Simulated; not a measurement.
Runs of the program on SiO2. The structure is orthorhombic, space group Ama2 (No. 40). The conventional cell has a = 8.277 Å, b = 8.809 Å, c = 4.962 Å, α = 90.00°, β = 90.00°, γ = 90.00°. Si (site symmetry 1) is surrounded by 4 O at 1.61 Å. Around O (site symmetry 1) lie 2 Si at 1.61 Å. O (site symmetry 2) has 2 Si at 1.61 Å as nearest neighbours. O (site symmetry m) has 2 Si at 1.61 Å as nearest neighbours. The cell comes from a database or a generator and needn't be the stable form of this composition.

```csv
level,cutoff (eV),gap on the mesh (eV),pressure (GPa),relaxed volume (Å³/atom)
PBEsol,420,5.70,0.0,15.34
LDA,420,(c),0.0,14.94
r2SCAN,500,(b),0.0,15.12
BLYP+D3(BJ),420,(a),0.0,14.72
```

Alike in all rows: task relaxation of cell and atoms; potentials or basis built-in PAW; no spin polarisation; cell relaxed; k mesh 4 × 6 × 6; smearing fermi-dirac 0.05 eV.

Estimate the missing entries.

(a) 5.82; (b) 6.41; (c) 5.63.

Caveats: the plane-wave basis is chosen anew once the cell has moved, so the energies of steps on either side of that aren't comparable; the PAW data sets come from PBE, with cores solved anew for the run's functional, which leaves a small shift of forces and pressure.

A k mesh can miss the band edges.

Runs at the PBE level aren't shown here.

Wall-clock times with 12 atoms in the input: LDA cell relaxation, 54 s; PBEsol cell relaxation, 59 s; BLYP+D3(BJ) cell relaxation, 69 s; r2SCAN cell relaxation, 80 s. They ran on 4 threads of Arm Neoverse V1. Each time covers all that its run computed. The hosts were shared with other jobs. The program was a development build.
